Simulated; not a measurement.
Here is a calculation.

input.yaml

```yaml
crystal:
  lattice:
    - [0.0, 2.92585, 2.92585]
    - [2.92585, 0.0, 2.92585]
    - [2.92585, 2.92585, 0.0]
  atoms:
    - { symbol: Hg, position: [0.0, 0.0, 0.0] }
    - { symbol: S, position: [0.75, 0.75, 0.75] }
kpoints:
  mp_grid: { grid: [8, 8, 8] }
scf:
  occupations: { method: gaussian, width: 0.021 }
hamiltonian:
  xc: pbe
  pseudopotentials: { kind: all_electron, lapw: { basis_error: 0.001 } }
output:
  forces: true
  stress: true
  eigenvalues: true
```

Potentials or basis: all-electron LAPW, scalar-relativistic.

Launch:

```sh
$ dft run input.yaml --threads 1 --pin off --max-ram 3072MiB --backend cpu --events-out ev --progress --plain --runs-dir out
```

(1) What does it give for the pressure?

(2) What does it give for the band gap on the k mesh?

Answers

(1) 4.3 GPa.

(2) none (metal or under the smearing width).

Time and hardware: the PBE single point behind this (2 atoms in its input) took 24 s of wall time on one thread of Intel Xeon at 2.5 GHz (Skylake/Cascade Lake), with a peak memory of 0.32 GiB. The host was shared with other jobs. The program was a development build.
